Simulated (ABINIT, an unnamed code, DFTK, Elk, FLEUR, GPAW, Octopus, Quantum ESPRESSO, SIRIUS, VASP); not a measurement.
AgCl: 10 runs at one level of theory

```
Ag Cl
1.0
     0.00000    2.73500    2.73500
     2.73500    0.00000    2.73500
     2.73500    2.73500    0.00000
Ag Cl
1 1
Direct
  0.00000 0.00000 0.00000
  0.50000 0.50000 0.50000
```

Alike in all runs: task single point; functional PBEsol; k mesh 8 × 8 × 8; occupations fermi-dirac, width 0.05 eV; no spin polarisation; no spin-orbit coupling. Pressure is positive in compression and, in plane waves, holds the error of the finite cutoff.

| program and potentials | plane-wave cutoff (eV) | notes | band gap (eV) | pressure (GPa) |
| --- | --- | --- | --- | --- |
| Quantum ESPRESSO, GBRV 1.5 PBEsol | 762 | 13 valence electrons an atom on average | 0.72 | -0.87 |
| unnamed code, all-electron LAPW, scalar-relativistic | - | - | 0.73 | -0.67 |
| GPAW, PAW data sets generated for this functional | 600 | 12 valence electrons an atom on average | 0.70 | -0.58 |
| DFTK, PseudoDojo SR PBEsol 0.4.1 standard (PBEsol) | 1116 | 13 valence electrons an atom on average | 0.73 | -0.75 |
| ABINIT, PseudoDojo NC SR PBEsol v0.4.1 standard | 1116 | 13 valence electrons an atom on average | 0.73 | -0.75 |
| Octopus, pseudodojo_pbesol (PseudoDojo 0.4, PBEsol) | - | 13 valence electrons an atom on average | 0.73 | - |
| SIRIUS, PseudoDojo 0.4.1 PBEsol standard (scalar relativistic) | 1127 | 13 valence electrons an atom on average | 0.73 | -0.73 |
| VASP, PBE PAW files Ag, Cl, 520 eV | 520 | potentials made for PBE; 9 valence electrons an atom on average | 0.72 | -0.78 |
| FLEUR, all-electron, FLAPW | - | - | 0.73 | - |
| Elk, all-electron APW+lo, large basis | - | - | 0.73 | - |

The band gap spans 0.70 (GPAW, PAW data sets generated for this functional) to 0.73 eV (FLEUR, all-electron, FLAPW), with all-electron results at 0.73. The pressure spans -0.87 (Quantum ESPRESSO, GBRV 1.5 PBEsol) to -0.58 GPa (GPAW, PAW data sets generated for this functional), with all-electron results at -0.67. The gap is indirect and read on the mesh alone.

Differences between rows come from potentials, basis sets and numerical settings, since the functional is the same but for its coding. Runs on potential files found faulty are left out.

How long it took:

|  | Quantum ESPRESSO | unnamed code | GPAW | DFTK | ABINIT | Octopus | SIRIUS | VASP | FLEUR | Elk |
| --- | --- | --- | --- | --- | --- | --- | --- | --- | --- | --- |
| wall time | - | 6.4 s | - | - | - | - | - | - | - | - |
| run on | 2 cores (one MPI rank each) | 1 thread | 1 thread | 1 thread | 4 cores (one MPI rank each) | 1 thread | 1 thread | 1 core | 1 thread | 4 threads |
| processor | Intel Xeon Platinum 8488C (Sapphire Rapids) | Intel Xeon Platinum 8259CL (Skylake/Cascade Lake) | Intel Xeon Platinum 8259CL (Skylake/Cascade Lake) | Intel Xeon 6975P-C (Granite Rapids) | AMD EPYC 7R43 (Zen 3) | Arm Neoverse V2 | Arm Neoverse V2 | AMD EPYC 7R13 (Zen 3) | Arm Neoverse V2 | AMD EPYC 7R43 (Zen 3) |
| launch command | several commands | `dft run input.yaml --threads 1 --pin off --max-ram 3072MiB --backend cpu --events-out ev --progress --plain --runs-dir out` | `gpaw-setup -f PBEsol Ag Cl; OMP_NUM_THREADS=1 python run.py` | `julia --threads=1 run.jl` | `mpirun --bind-to none -np 4 abinit run.abi > log 2>&1` | `OMP_NUM_THREADS=1 octopus > out.log` | several commands | `mpirun -np 1 vasp_std > vasp.out` | `inpgen -f crystal.txt -profile fastHighL; fleur_MPI` | `OMP_NUM_THREADS=4 elk` |

Each run was timed once on a shared host, so it is rough. A run may also have computed things that aren't shown. The unnamed code was a development build. The version of Quantum ESPRESSO was 7.5.
